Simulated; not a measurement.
**Cu₂Se: computed DOS**

```
CELL_PARAMETERS angstrom
0.00000 2.89227 2.89227
2.89227 0.00000 2.89227
2.89227 2.89227 0.00000
ATOMIC_POSITIONS crystal
Cu 0.50000 0.50000 0.50000
Cu 0.75000 0.75000 0.75000
Se 0.00000 0.00000 0.00000
```

The conventional cell has a = 5.785 Å, b = 5.785 Å, c = 5.785 Å, α = 90.00°, β = 90.00°, γ = 90.00°. Cu (atom 1) is surrounded by 4 Cu at 2.50 Å. Cu (atom 2) has 4 Cu at 2.50 Å and 4 Se at 2.50 Å as nearest neighbours. Around Se (atom 3) lie 4 Cu at 2.50 Å.

Structure from Materials Project entry mp-22297 (possibly hypothetical), not relaxed further.

The calculation used DFT, PBEsol, all-electron LAPW, scalar-relativistic.

Numerical set-up: a Γ-centred 10×10×10 k mesh, Fermi–Dirac smearing of 0.03 eV, basis error target 0.5 meV/atom, no spin polarisation.

States per eV and cell, averaged over 0.6 eV, from -7.0 to 5.4 eV, with energies (bin centres) from the Fermi level; empty bins are left out. The partial columns, the largest 4 alone, are projections on Löwdin-orthogonalised atomic shells (those that the program's projection atoms carry: the occupied ones and, for some elements, an empty d or f shell; other empty shells have no column), summed over atoms of an element. Weights on diffuse s and p shells depend on that basis and aren't pure angular character.

```json
{"E (eV)": "-6.8", "total": "0.67", "Cu 3d": "0.05", "Se 4p": "0.36", "Cu 4s": "0.24", "Se 4s": "0.01"}
{"E (eV)": "-6.2", "total": "2.29", "Cu 3d": "0.27", "Se 4p": "1.23", "Cu 4s": "0.70", "Se 4s": "0.06"}
{"E (eV)": "-5.6", "total": "0.44", "Cu 3d": "0.11", "Se 4p": "0.24", "Cu 4s": "0.07", "Se 4s": "0.02"}
{"E (eV)": "-5.0", "total": "1.96", "Cu 3d": "0.62", "Se 4p": "1.16", "Cu 4s": "0.15", "Se 4s": "0.01"}
{"E (eV)": "-4.4", "total": "4.64", "Cu 3d": "2.21", "Se 4p": "2.27", "Cu 4s": "0.10", "Se 4s": "0.00"}
{"E (eV)": "-3.8", "total": "0.82", "Cu 3d": "0.68", "Se 4p": "0.01", "Cu 4s": "0.12", "Se 4s": "0.00"}
{"E (eV)": "-3.2", "total": "9.65", "Cu 3d": "9.09", "Se 4p": "0.19", "Cu 4s": "0.25", "Se 4s": "0.03"}
{"E (eV)": "-2.6", "total": "6.20", "Cu 3d": "5.46", "Se 4p": "0.54", "Cu 4s": "0.07", "Se 4s": "0.02"}
{"E (eV)": "-2.0", "total": "5.88", "Cu 3d": "5.71", "Se 4p": "0.10", "Cu 4s": "0.02", "Se 4s": "0.03"}
{"E (eV)": "-1.4", "total": "7.40", "Cu 3d": "6.56", "Se 4p": "0.49", "Cu 4s": "0.18", "Se 4s": "0.11"}
{"E (eV)": "-0.8", "total": "2.20", "Cu 3d": "1.32", "Se 4p": "0.72", "Cu 4s": "0.06", "Se 4s": "0.02"}
{"E (eV)": "-0.2", "total": "1.21", "Cu 3d": "0.57", "Se 4p": "0.58", "Cu 4s": "0.02", "Se 4s": "0.00"}
{"E (eV)": "0.4", "total": "0.28", "Cu 3d": "0.05", "Se 4p": "0.06", "Cu 4s": "0.14", "Se 4s": "0.02"}
{"E (eV)": "1.0", "total": "0.74", "Cu 3d": "0.08", "Se 4p": "0.17", "Cu 4s": "0.35", "Se 4s": "0.05"}
{"E (eV)": "1.6", "total": "1.38", "Cu 3d": "0.10", "Se 4p": "0.30", "Cu 4s": "0.63", "Se 4s": "0.07"}
{"E (eV)": "2.2", "total": "0.90", "Cu 3d": "0.06", "Se 4p": "0.18", "Cu 4s": "0.39", "Se 4s": "0.03"}
{"E (eV)": "2.8", "total": "0.15", "Cu 3d": "0.01", "Se 4p": "0.03", "Cu 4s": "0.07", "Se 4s": "0.00"}
{"E (eV)": "3.4", "total": "1.64", "Cu 3d": "0.07", "Se 4p": "0.31", "Cu 4s": "0.73", "Se 4s": "0.01"}
{"E (eV)": "4.0", "total": "1.56", "Cu 3d": "0.06", "Se 4p": "0.28", "Cu 4s": "0.63", "Se 4s": "0.01"}
{"E (eV)": "4.6", "total": "1.40", "Cu 3d": "0.02", "Se 4p": "0.10", "Cu 4s": "0.13", "Se 4s": "0.00"}
{"E (eV)": "5.2", "total": "2.33", "Cu 3d": "0.04", "Se 4p": "0.23", "Cu 4s": "0.29", "Se 4s": "0.00"}
```

Problem. Where is the centre of the filled Cu 3d states between -14 eV and the top of the filled states?

Solution. -2.58 eV from the Fermi level.

The run behind this (3 atoms in its input) needed 71 s on one thread (processor not recorded). Launch command: `dft run input.yaml --threads 1 --pin off --max-ram 3072MiB --backend cpu --events-out ev --progress --plain --runs-dir out`. The program was a development build.
